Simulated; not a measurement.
## Equation of state of SnSb

```yaml
crystal:
  lattice:
    - [0.00000, 3.06500, 3.06500]
    - [3.06500, 0.00000, 3.06500]
    - [3.06500, 3.06500, 0.00000]
  atoms:
    - { symbol: Sn, position: [0.00000, 0.00000, 0.00000] }
    - { symbol: Sb, position: [0.50000, 0.50000, 0.50000] }
```

The cell is COD entry 9008724, as deposited and not checked against the literature; nothing was relaxed.

No spin–orbit coupling, which matters for the heavy atoms here.

Levels of theory: DFT, LDA, all-electron LAPW, scalar-relativistic; DFT, LDA, PAW with the program's default frozen-core files, scalar-relativistic.

For LAPW: a Γ-centred 9×9×9 k mesh, Fermi–Dirac smearing of 0.03 eV, basis error target 1 meV/atom, no spin polarisation. PAW takes a cutoff of 420 eV at this cell (files made with PBE, cores remade for this functional). The runs share mesh, smearing and spin set-up. Plane-wave (PAW) pressures include the program's estimate of the Pulay term.

The cell above is scaled evenly, with fractional coordinates and shape held.

(1) Estimate the equilibrium volume and bulk modulus that LAPW (all electrons) gives for this fixed shape.

Results:

(1) V0 = 27.54 Å³/atom, B0 = 61 GPa, B0′ = 4.3, from a third-order Birch–Murnaghan fit to these pressures:
```csv
V/V(cell),V (Å³/atom),"P, LAPW (GPa)","P, PAW (GPa)"
0.9400,27.066,1.09,1.06
0.9600,27.642,-0.20,-0.23
0.9800,28.217,-1.39,-1.41
0.9900,28.505,-1.93,-1.96
1.0000,28.793,-2.45,-2.48
1.0100,29.081,-2.94,-2.97
1.0200,29.369,-3.41,-3.43
1.0400,29.945,-4.25,-4.27
1.0600,30.521,-4.99,-5.01
```

Timing: 18 timed runs behind this (inputs of 2 atoms) took 3.9 to 16 s of wall time each (median 13 s), on one thread of Arm Neoverse V2 or Intel Xeon Platinum 8488C (Sapphire Rapids). Launch command: `dft run input.yaml --threads 1 --pin off --max-ram 3072MiB --backend cpu --events-out ev --progress --plain --runs-dir out`. The hosts were shared, so the times are rough. The program was a development build.
